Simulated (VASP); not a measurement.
The system is YbAg.

```xyz
2
Lattice="3.6787 0.0000 0.0000 0.0000 3.6787 0.0000 0.0000 0.0000 3.6787" Properties=species:S:1:pos:R:3 pbc="T T T"
Yb    1.8394    1.8394    1.8394
Ag    0.0000    0.0000    0.0000
```

Base run:

```yaml
Program: VASP 6.6.1
Functional: LDA
Potentials_or_basis: VASP PAW PBE potentials, release 64 (Yb, Ag)
Cutoff: 520 eV
k_mesh: 11 × 11 × 11
Occupations: fermi-dirac, width 0.05 eV
Spin: no spin polarisation
```

Its results: band gap on the k mesh none (metal or under the smearing width); pressure -6.5 GPa.

Question: The run is repeated on the same cell with these changes: functional from LDA to r2SCAN; further incar settings from ALGO = Normal; EDIFF = 1e-08; NBANDS = 24 to ALGO = Normal; EDIFF = 1e-06; NBANDS = 24. What comes out?

Answer: Band gap on the k mesh none (metal or under the smearing width); pressure -3.0 GPa.

Caveats: the PAW data sets were made with another functional, which shifts forces and pressure a little; without U or exact exchange the f levels are misplaced, which can shift volumes.

Cost: of two timed runs behind this (inputs of 2 atoms), the shorter took 2.3 min of wall time and the longer 6.5 min, on one MPI rank of Intel Xeon Platinum 8259CL (Skylake/Cascade Lake). For example: r2SCAN single point, 6.5 min. Launch command: `mpirun -np 1 vasp_std > vasp.out`. The hosts were shared with other jobs, which can slow a run.
